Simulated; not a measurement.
## What moves the pressure of RbBr?

```
CELL_PARAMETERS angstrom
0.00000 3.42750 3.42750
3.42750 0.00000 3.42750
3.42750 3.42750 0.00000
ATOMIC_POSITIONS crystal
Rb 0.00000 0.00000 0.00000
Br 0.50000 0.50000 0.50000
```

Atom numbers follow the list: Rb1, Br2.

The cell is COD entry 1010048, as deposited and not checked against the literature; nothing was relaxed. It is an old determination, and later ones may differ.

Theory: DFT, PBE, all-electron LAPW, scalar-relativistic.

Settings: a Γ-centred 7×7×7 k mesh, Fermi–Dirac smearing of 0.03 eV, basis error target 1 meV/atom, no spin polarisation.

In this reference run the pressure is 1.0 GPa (positive in compression). Each change below is made alone, on the same k mesh, with fractional coordinates held unless an atom is moved; x, y and z are the Cartesian axes.

Problem. One change shifts the pressure by -1.1 GPa. Which?
A. functional r2scan
B. functional pbesol
C. x and y strained by -3 %, z held
D. functional lda
E. spin-orbit coupling on
F. volume scaled by 0.98

Solution. B. The others give: spin-orbit coupling on, 0.0 GPa; x and y strained by -3 %, z held, +1.2 GPa; functional r2scan, -0.5 GPa; volume scaled by 0.98, +0.4 GPa; functional lda, -2.2 GPa.

Cost: 7 timed runs behind this (inputs of 2 atoms) took 4.2 to 59 s of wall time each (median 7.1 s), on one thread of Arm Neoverse V1 (where recorded). Launch command of the longest: `dft run input.yaml --threads 1 --pin off --max-ram 2048MiB --backend cpu --events-out ev --progress --plain --runs-dir out`. Some hosts were shared, and the program was a development build.
